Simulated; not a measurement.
**EuMg₂Sb₂**

Level of theory: DFT, PBE+U (U_eff = 6 eV on Eu 4f), scalar-relativistic, collinear spin; plane waves to 420 eV with PAW datasets, Γ-centred 6×6×4 mesh, 0.05 eV Gaussian smearing. The datasets are the program's generated set soft_2.

```yaml
crystal:
  lattice:
    - [4.73622, 0.00000, 0.00000]
    - [-2.36811, 4.10169, 0.00000]
    - [0.00000, 0.00000, 7.76554]
  atoms:
    - { symbol: Eu, position: [0.00000, 0.00000, 0.00000] }
    - { symbol: Mg, position: [0.33333, 0.66667, 0.62949] }
    - { symbol: Mg, position: [0.66667, 0.33333, 0.37051] }
    - { symbol: Sb, position: [0.66667, 0.33333, 0.74735] }
    - { symbol: Sb, position: [0.33333, 0.66667, 0.25265] }
```

The chain of runs began from a cell as deposited in COD, expanded in volume.

Magnetic state: ferromagnetic, site spin moments Eu 6.95 μB.

The run above is the reference. The same cell was run again with other input settings; several of them aren't fit for production, so the rows show the settings' effect and aren't properties of the material.

| keys changed | outcome | ΔE (meV/atom) | P (GPa) | gap on the mesh (eV) | cell moment (μB) | largest force component (eV/Å) | SCF iterations | rough core-seconds | new warnings |
| --- | --- | --- | --- | --- | --- | --- | --- | --- | --- |
| none (reference) | converged | 0.0 | 0.0 | 0.52 | 7.00 | 0.002 | – | – | – |
| basis.ecutwfc: 420 → "450 eV"; hamiltonian.hubbard: {"sites": [{"species": "Eu", "l": "f", "u_eff": 6.0}]} → {"sites": [{"species": "Eu", "l": "f", "u_eff": 1.0}], "double_counting": "fll"} | converged | – | -0.3 | 0.06 | 7.00 | 0.063 | 13 | 29 | – |
| scf.mixing.preconditioner: "local_kerker"; basis.ecutwfc: 420 → "14.7 Ry" | converged | 6943.4 | 2.4 | 0.63 | 7.00 | 0.155 | 12 | 19 | cutoff below recommended |
| hamiltonian.pseudopotentials: {"kind": "nc"}; scf.occupations.method: "gaussian" → "fermi_dirac"; scf.occupations.width: 0.05 → 0.025; basis.ecutrho_ratio: 4 → 6 | refused | – | – | – | – | – | 0 | 0.1 | – |
| basis.ecutwfc: 420 → "400 eV"; scf.algorithm: "direct_min"; scf.lower_state_search: "off" | converged | 0.5 | 0.0 | 0.52 | 7.00 | 0.002 | 13 | 100 | cutoff below recommended |
| scf.occupations.width: 0.05 → null; scf.occupations.method: "gaussian" → "tetrahedron_uncorrected" | converged | 0.0 | 0.0 | 0.52 | 7.00 | 0.002 | 15 | 30 | band table not solved further |
| scf.n_extra_bands: 16 | converged | 0.0 | 0.0 | 0.52 | 7.00 | 0.002 | 12 | 50 | – |

ΔE is the energy with the smearing extrapolated to zero. It is left out where the change alters the Hamiltonian or the spin treatment. The varied runs start from atomic densities (corrected by the program's trained start where that serves), with the default search for lower states unless a row changes it, while the reference went on from a saved state, so a magnet may end in another state whatever the setting.

Q: What happens with these changes: kpoints.mp_grid.shift: [0.5, 0.5, 0.5]; hamiltonian.pseudopotentials: {"kind": "nc"}; hamiltonian.xc: "pbe" → "revpbe"?

A: outcome refused, SCF iterations 0, rough core-seconds 0.1.

Q: What happens with these changes: kpoints.mp_grid.grid: [6, 6, 4] → [4, 4, 3]; hamiltonian.xc: "pbe" → "rpbe"; basis.ecutwfc: 420 → "350 eV"?

A: outcome converged, P (GPa) 1.5, gap on the mesh (eV) 0.57, cell moment (μB) 7.00, largest force component (eV/Å) 0.014, SCF iterations 13, rough core-seconds 17, new warnings cutoff below recommended.

Of the reference: Spin–orbit coupling, which matters for such heavy elements, is left out. The run wasn't fully tested for a lower electronic state. Site moments are of spin, integrated over atomic spheres. No antiparallel order was tried.

Hardware for the timed runs behind this: 4 threads of Arm Neoverse V2. The hosts were shared with other jobs. The program was a development build.
